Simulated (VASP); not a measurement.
The system is CuBiSeO.

```
Cu Bi Se O
1.0
     3.94971    0.00000    0.00000
     0.00000    3.94971    0.00000
     0.00000    0.00000    9.06751
Cu Bi Se O
2 2 2 2
Direct
  0.00000 0.00000 0.50000
  0.50000 0.50000 0.50000
  0.00000 0.50000 0.86018
  0.50000 0.00000 0.13982
  0.50000 0.00000 0.67282
  0.00000 0.50000 0.32718
  0.50000 0.50000 0.00000
  0.00000 0.00000 0.00000
```

The cell is a database's computed one.

* Program: VASP 6.6.1
* Task: relaxation of cell and atoms
* Functional: LDA
* Potentials or basis: VASP PAW LDA potentials, release 64 (Cu, Bi_d, Se, O)
* Cutoff: 600 eV
* k mesh: 8 × 8 × 4
* Occupations: gaussian, width 0.03 eV
* Spin: no spin polarisation

At the start: pressure -6.9 GPa; volume 17.68 Å³/atom.

Q: How do energy, volume and symmetry change on relaxing?

A: Over 16 steps the energy falls by 27.2 meV/atom and the volume is 16.44 Å³/atom (-7.0 %); space group P4/nmm (No. 129, to 0.05 Å).

The path:
| step | energy change (eV) | largest force (eV/Å) | pressure (GPa) | volume (Å³) |
| --- | --- | --- | --- | --- |
| 1 | 0.0000 | 0.3845 | -6.93 | 141.46 |
| 2 | -0.0431 | 1.3919 | 7.13 | 126.37 |
| 3 | -0.1993 | 0.4902 | -0.32 | 133.12 |
| 4 | -0.1993 | 0.5108 | -0.18 | 132.96 |
| 5 | -0.2146 | 0.1808 | -0.01 | 132.08 |
| 6 | -0.2166 | 0.0364 | 0.06 | 131.58 |
| 7 | -0.2166 | 0.0362 | 0.10 | 131.63 |
| 8 | -0.2172 | 0.0184 | -0.15 | 131.81 |
| 9 | -0.2172 | 0.0323 | -0.24 | 131.89 |
| 10 | -0.2176 | 0.0111 | -0.14 | 131.77 |
| 11 | -0.2178 | 0.0173 | -0.01 | 131.60 |
| 12 | -0.2178 | 0.0197 | -0.01 | 131.59 |
| 13 | -0.2178 | 0.0228 | 0.01 | 131.56 |
| 14 | -0.2178 | 0.0190 | -0.02 | 131.58 |
| 15 | -0.2178 | 0.0120 | 0.00 | 131.55 |
| 16 | -0.2178 | 0.0010 | 0.02 | 131.51 |

Final structure:
```
Cu Bi Se O
1.0
     3.86202    0.00000    0.00000
     0.00000    3.86202    0.00000
     0.00000    0.00000    8.81684
Cu Bi Se O
2 2 2 2
Cartesian
  0.0000 0.0000 4.4084
  1.9310 1.9310 4.4084
  0.0000 1.9310 7.5587
  1.9310 0.0000 1.2581
  1.9310 0.0000 5.9289
  0.0000 1.9310 2.8880
  1.9310 1.9310 0.0000
  0.0000 0.0000 0.0000
```

The LDA cell relaxation behind this (8 atoms in its input) took 13 min on 2 MPI ranks of Intel Xeon 6975P-C (Granite Rapids). The command was `mpirun -np 2 vasp_std > vasp.out`. The host was shared, so the time is rough.
